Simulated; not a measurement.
Runs of the program on MgBr2. It takes space group P-3m1 (No. 164, trigonal). Conventional cell: a = 3.810 Å, b = 3.810 Å, c = 6.260 Å, α = 90.00°, β = 90.00°, γ = 120.00°. Around Br (site symmetry 3m) lie 3 Mg at 2.70 Å. Around Mg (site symmetry -3m) lie 6 Br at 2.70 Å.

| task | potentials or basis | cell | cutoff (eV) | basis error allowed | gap on the mesh (eV) | pressure (GPa) | largest force (eV/Å) |
| --- | --- | --- | --- | --- | --- | --- | --- |
| relaxation of cell and atoms | all-electron LAPW, scalar-relativistic | relaxed | - | 0.002 eV/atom | 4.42 | 0.0 | - |
| relaxation of cell and atoms | all-electron LAPW, scalar-relativistic | relaxed to 10 GPa | - | 0.002 eV/atom | (a) | 10.0 | - |
| band structure | all-electron LAPW, non-relativistic | as given | 174 | 0.002 eV/atom | 4.44 | (b) | 0.40 |
| band structure | all-electron PAW datasets made for the crystal | as given | 180 | - | 4.12 | -0.9 | 0.40 |
| relaxation of cell and atoms | all-electron LAPW, scalar-relativistic | relaxed to 30 GPa | - | 0.002 eV/atom | 4.45 | 30.0 | - |
| relaxation of cell and atoms | all-electron LAPW, scalar-relativistic | relaxed to 20 GPa | - | 0.002 eV/atom | 4.74 | 20.0 | - |
| band structure | all-electron LAPW, scalar-relativistic | as given | 174 | 0.002 eV/atom | 4.12 | -0.9 | 0.40 |
| relaxation of cell and atoms | all-electron LAPW, scalar-relativistic | relaxed to 5 GPa | - | 0.002 eV/atom | 4.39 | 5.0 | - |

Alike in all rows: level PBEsol; no spin polarisation; k mesh 8 × 8 × 5; smearing fermi-dirac 0.05 eV.

Estimate the missing entries.

(a) 4.65; (b) -0.7.

Caveats: this functional lacks dispersion, which binds the layers, so the pressure and a relaxed spacing across them are unreliable; an odd mesh through Γ misses points on the zone boundary, where band edges often lie (some runs); the cell's inner coordinates are idealised or old, which leaves forces on the atoms (some runs); relativity is left out, which matters for the heavier elements (some runs).

A k mesh can miss the band edges, and the runs leave out spin-orbit coupling on Br.

The runs don't all hold the same shells in valence.

Wall times with 3 atoms in the input: PBEsol band structure (3 runs), 4 to 5.5 s each on 2 threads of Intel Xeon 6975P-C (Granite Rapids); PBEsol cell relaxation (5 runs), 58 to 74 s each on 2 threads of Intel Xeon at 2.5 GHz (Skylake/Cascade Lake). Launch command: `dft run input.yaml --threads 2 --pin off --max-ram 8192MiB --backend cpu --events-out ev --progress --plain --runs-dir out`. This isn't a like-for-like benchmark. The hosts were shared, so the times are rough. The program was a development build.
